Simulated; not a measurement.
**Na2S: F interstitial**

These are results of DFT PBE, scalar-relativistic, plane waves, PAW, not measurements. Run with 420 eV cutoff, 2×2×2 k-mesh, shifted by half a step, Gaussian smearing of 0.01 eV, collinear spin in charge 0 alone.

Host crystal, relaxed:

```yaml
crystal:
  lattice:
    - [0.00000, 3.28363, 3.28363]
    - [3.28363, 0.00000, 3.28363]
    - [3.28363, 3.28363, 0.00000]
  atoms:
    - { symbol: Na, position: [0.25000, 0.25000, 0.25000] }
    - { symbol: Na, position: [0.75000, 0.75000, 0.75000] }
    - { symbol: S, position: [0.00000, 0.00000, 0.00000] }
```

Supercell of 48 atoms, rows in host cell vectors: 1 1 -3; 1 1 1; 1 -3 1. Atoms relax at the host's cell, keeping the symmetry that the supercell leaves at the site. The cell is small, so energies carry finite-size errors of tenths of an eV. The host's Kohn–Sham gap is 2.45 eV. Atoms are taken from and returned to the elements' standard states. Charged cells are corrected for image charges with the computed static dielectric tensor (mean 7.0) and aligned with the host's potential at far atoms (alignment terms reach 0.12 eV). No band-filling term is added, and the Fermi level counts from the host's valence band top.

Defect: F interstitial set at (0.500, 0.500, 0.500) of the host cell. Before relaxation its nearest neighbours are 8 Na at 2.84 Å.

| charge | E_f at the valence band top (eV) | over the neutral state (eV) | moment (μB) | largest move (Å) | atoms near the site |
| --- | --- | --- | --- | --- | --- |
| 0 | -1.98 | 0.00 | 1.00 | 0.21 | 8 Na at 2.64 Å |
| -1 | -1.82 | 0.16 | 0.00 | 0.21 | 8 Na at 2.63 Å |

Among the charges computed the stable one is 0 at the valence band top, changing to -1 at 0.16 eV. In charge 0 the cell has partly filled bands: a level of the defect may be part filled, the carrier may sit in the host's bands, or levels may cross between the k points, so transitions that involve it are doubtful. Other sites of the defect weren't tried.

Time and hardware: 6 of the runs behind this took 2.2 s to 10 min of wall time each (median 18 s), on 1 to 10 threads of various Arm Neoverse and Intel Xeon processors (where recorded). Among them: PBE single point (48 atoms), 11 s on 4 threads; PBE relaxation (2 runs, 49 atoms), 33 s to 10 min each on 4 threads. Launch command of the longest: `dft run input.yaml --threads 4 --pin off --max-ram 6144MiB --backend cpu --events-out ev --progress --plain --runs-dir out`. The times give a sense of scale, and aren't a controlled comparison. Some machines were shared, and the program was a development build.
